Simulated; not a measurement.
The system is InTe.

```xyz
2
Lattice="0.0000 3.0800 3.0800 3.0800 0.0000 3.0800 3.0800 3.0800 0.0000" Properties=species:S:1:pos:R:3 pbc="T T T"
Te    3.0800    3.0800    3.0800
In    0.0000    0.0000    0.0000
```

```yaml
Program: an electronic-structure code
Task: relaxation of cell and atoms
Functional: PBEsol
Dispersion: D4
Potentials_or_basis: built-in PAW
Cutoff: "420 eV (not typed: the program's choice for these potentials)"
k_mesh: 8 × 8 × 8
Occupations: fermi-dirac, width 0.05 eV
Spin: no spin polarisation
```

At the start: volume 29.22 Å³/atom.

Q: Where does the relaxation end?

A: It ends after 4 steps and the volume is 28.56 Å³/atom (-2.3 %); space group Fm-3m (No. 225, to 0.05 Å).

Step by step:
```csv
step,energy change (eV),largest force (eV/Å),volume (Å³)
1,0.0000,0.0000,58.44
2,-0.0045,0.0000,56.55
3,-0.0052,0.0000,57.11
4,-0.0049,0.0000,57.11
```

Final structure:
```
Te In
1.0
     0.00000    3.05655    3.05655
     3.05655    0.00000    3.05655
     3.05655    3.05655    0.00000
Te In
1 1
Direct
  0.50000 0.50000 0.50000
  0.00000 0.00000 0.00000
```

Caveat: the plane-wave basis is chosen anew once the cell has moved, so the energies of steps on either side of that aren't comparable; the PAW data sets come from PBE, with cores solved anew for the run's functional, which leaves a small shift of forces and pressure.

Cost: the PBEsol+D4 cell relaxation behind this (2 atoms in its input) took 2.9 s of wall time on 2 threads of Arm Neoverse V2, with a peak memory of 0.35 GiB. Launch command: `dft run input.yaml --threads 2 --pin off --max-ram 5632MiB --backend cpu --events-out ev --progress --plain --runs-dir out`. The host was shared with other jobs. The program was a development build.
